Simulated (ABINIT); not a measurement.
# In2Pt (Damiaoite) in ABINIT: convergence with pawecutdg

Input of the first run (pawecutdg 16 Ha); the others differ in this setting and in those tied to it:

Contents of run.abi:

```
# Pseudopotentials
pp_dirpath "./"
pseudos "Pt.LDA_PW-JTH.xml, In.LDA_PW-JTH_sp.xml"

# Structure
acell 3*1.0
rprim
     0.0000000000     6.0131085286     6.0131085286
     6.0131085286     0.0000000000     6.0131085286
     6.0131085286     6.0131085286     0.0000000000
ntypat 2
znucl 78 49
natom 3
typat 1 2 2
xred
     0.0000000000     0.0000000000     0.0000000000
     0.7500000000     0.7500000000     0.7500000000
     0.2500000000     0.2500000000     0.2500000000

# Plane-wave basis
ecut 16.0
pawecutdg 16.0

# k points
kptopt 1
ngkpt 7 7 7
nshiftk 1
shiftk 0.0 0.0 0.0

# Exchange and correlation
ixc 7

# Bands and occupations
nband 12
occopt 7
tsmear 0.1 eV

# SCF cycle
nstep 100
tolvrs 1.0e-9

# Output
iomode 3
prtwf 0
prtden 0
prteig 0
prtebands 0
enunit 1
```

Potentials or basis: JTH PAW LDA v2.0 sp.

Run with:

```sh
$ abinit run.abi > log 2>&1
```

Hardware: 1 thread of Arm Neoverse V2 (shared host).

```
pawecutdg  energy less the tightest run, at zero smearing (meV/atom)  SCF cycles  CPU time (s)  peak memory (GiB)
    16 Ha                                                       0.00          17            13               0.08
     19.2                                                      -0.02          18            14               0.09
       24                                                      -0.03          18            14                0.1
     28.8                                                      -0.01          18            14               0.11
     35.2                                                       0.00          19            15               0.11
     43.2                                                       0.00          19            15               0.14
     52.8                                                       0.00          20            16               0.16
```

Against the tightest run, the energy stays within 1 meV/atom from 16 Ha on. The tightest run that finished is the yardstick and may itself not be fully converged.

Caveat, for the tightest run too: the atomic spheres overlap. The run has no spin-orbit coupling, so splittings on Pt are missing.
